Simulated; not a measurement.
# LaTe: the relaxed cell by functional

The starting cell is an entry of the Crystallography Open Database (1965):

```
La Te
1.0
     0.00000    3.21800    3.21800
     3.21800    0.00000    3.21800
     3.21800    3.21800    0.00000
La Te
1 1
Direct
  0.00000 0.00000 0.00000
  0.50000 0.50000 0.50000
```

Atoms and cell were relaxed at zero pressure with plane-wave PAW DFT (one set of PAW datasets, made under PBE, for all functionals; 420 eV, r2SCAN 500 eV; 9×9×9 Γ-centred mesh, fermi-dirac occupations of width 0.100 eV; no spin polarisation, no spin-orbit coupling, no dispersion correction), keeping the symmetry (Fm-3m, No. 225).

Problem. How do the functionals compare with each other and with the entry?

Solution. The relaxed conventional cells:

```csv
functional,a (Å),volume (Å³/atom),formation energy (eV/atom)
LDA,6.346,31.94,-1.619
PBEsol,6.393,32.67,-1.605
PBE,6.491,34.19,-1.592
r2SCAN,6.496,34.27,-1.838
the entry,6.436,33.32,–
```

LDA gives the smallest volume and r2SCAN the largest, 7.3 % more. Against the entry's volume: LDA -4.1 %, PBEsol -2.0 %, PBE +2.6 %, r2SCAN +2.8 %; PBEsol comes nearest. The formation energies span 0.25 eV an atom, lowest under r2SCAN.

Caveats: each relaxation keeps the start's symmetry, so a distorted cell may lie lower; computed cells are at 0 K with fixed nuclei, while the entry holds thermal expansion, often some tenths of a per cent in volume and more in soft crystals; no spin-orbit coupling, which moves formation energies of heavy elements; formation energies are at zero smearing against the elements' usual phases under the same functional, gases as free molecules, uncorrected.

Cost: 5 timed runs behind this (inputs of 2 atoms) needed 7.5 to 22 s of wall time each (median 8.8 s), on 2 threads of Intel Xeon Platinum 8488C (Sapphire Rapids). Launch command: `dft run input.yaml --threads 2 --pin off --max-ram 5632MiB --backend cpu --events-out ev --progress --plain --runs-dir out`. The hosts were shared, so the times are rough. The program was a development build.
